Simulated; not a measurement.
## What is wrong with this input? (Ga₂AsP)

Intended: Ga₂AsP, PBE, plane waves and PAW. The input:

```yaml
crystal:
  lattice:
    - [1.965109438, 1.134556463, 6.4172648725]
    - [-1.965109438, 1.134556463, 6.4172648725]
    - [0.0, -2.2691129261, 6.4172648725]
  atoms:
    - { symbol: Ga, position: [0.9975557, 0.9975557, 0.9975557] }
    - { symbol: Ga, position: [0.50249104, 0.50249104, 0.50249104] }
    - { symbol: P, position: [0.62501978, 0.62501978, 0.62501978] }
    - { symbol: As, position: [0.12493347, 0.12493347, 0.12493347] }
total_charge: 1
basis:
  ecutwfc: 420
kpoints:
  mp_grid: { grid: [12, 12, 12] }
hamiltonian:
  xc: pbe
scf:
  occupations: { method: fixed }
output:
  forces: true
  stress: true
  eigenvalues: true
```

Command:

```bash
dft run input.yaml --threads 1 --pin off --max-ram 2560MiB --backend cpu --events-out ev --progress --plain --runs-dir out
```

Output, shortened:

```text
Error: inconsistent input (scf.occupations.method, magnetization): a σ = 0 step fill (method: fixed, or a smearing width below the step floor) cannot realise an odd electron count (45) without a locked total moment — the per-k integer fill puts the same N_el/2 bands in each spin channel …
```

Problem. What is the cause?
A. Spin-orbit coupling without non-collinear spin
B. A relaxation cut at too few steps
C. Too few SCF iterations allowed
D. An unconverged density accepted at the iteration limit
E. A charge on a gapped cell under fixed occupations

Solution. E. An odd number of electrons can't fill whole bands in two equal spin channels. The cure is a smearing, or a spin lock.

Fix:

```diff
 scf:
-  occupations: { method: fixed }
+  occupations: { method: gaussian, width: 0.05 }
```

With the mended input the run converges and gives a pressure of 5.50 GPa, a largest force of 0.412 eV/Å, no gap.

The mended run took 53 s on 1 thread of Arm Neoverse V2, with other jobs on the host, peak memory 0.58 GiB.